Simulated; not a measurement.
Sr2NI (started from an entry of an open crystallographic database), relaxed with r2SCAN+rVV10. It is trigonal, R-3m (No. 166); a = 3.994 Å, c = 23.083 Å in the conventional setting, 26.58 Å³ an atom. Sr is surrounded by 3 N at 2.65 Å and 3 I at 3.43 Å; I is surrounded by 6 Sr at 3.43 Å; N is surrounded by 6 Sr at 2.65 Å.

```
Sr I N
1.0
     1.99715    1.15306    7.69443
    -1.99715    1.15306    7.69443
     0.00000   -2.30611    7.69443
Sr I N
2 1 1
Direct
  0.22346 0.22346 0.22346
  0.77654 0.77654 0.77654
  0.00000 0.00000 0.00000
  0.50000 0.50000 0.50000
```

3 runs of a PAW code on this cell differ in the functional (and in the settings that go with it). Levels are in eV from each run's valence top; v1 is the last filled band, c1 the first empty one.

Run A, mean stress +1.4 GPa (compression positive):

| point | v2 | v1 | c1 | c2 |
| --- | --- | --- | --- | --- |
| Γ | -0.20 | -0.20 | 1.91 | 3.90 |
| T | -0.34 | -0.34 | 3.65 | 3.78 |
| H₂ | -0.40 | -0.03 | 3.13 | 3.21 |
| L | -0.11 | -0.03 | 2.49 | 3.45 |

Run B, mean stress +0.8 GPa (compression positive):

| point | v2 | v1 | c1 | c2 |
| --- | --- | --- | --- | --- |
| Γ | -0.22 | -0.22 | 2.39 | 4.41 |
| T | -0.35 | -0.35 | 4.07 | 4.27 |
| H₂ | -0.38 | -0.03 | 3.53 | 3.56 |
| L | -0.10 | -0.03 | 2.85 | 3.80 |

Run C, mean stress -2.8 GPa (compression positive):

| point | v2 | v1 | c1 | c2 |
| --- | --- | --- | --- | --- |
| Γ | -0.19 | -0.19 | 1.80 | 3.82 |
| T | -0.36 | -0.36 | 3.58 | 3.71 |
| H₂ | -0.42 | -0.03 | 3.07 | 3.14 |
| L | -0.12 | -0.03 | 2.41 | 3.39 |

**Question.** Match the runs to LDA, PBE, r2SCAN.

**Answer.** A is PBE, B is r2SCAN, C is LDA. In order of the gap: LDA 1.80, PBE 1.91, r2SCAN 2.23 eV.

(Simulation; spin polarisation is off.)

No spin-orbit coupling is included; it can move band edges with weight on the heavy atoms by tenths of an eV.

Cost: 5 timed runs behind this (inputs of 4 atoms) took 12 s to 2.7 min of wall time each (median 30 s), on 2 threads of Arm Neoverse N1. Among them: LDA single point, 12 s; PBE band structure, 15 s; r2SCAN single point, 30 s; r2SCAN+rVV10 relaxation, 2.7 min. Launch command: `dft run input.yaml --threads 2 --pin off --max-ram 2211MiB --backend cpu --events-out ev --progress --plain --runs-dir out`. This isn't a like-for-like benchmark. The hosts were shared, so the times are rough. The program was a development build.
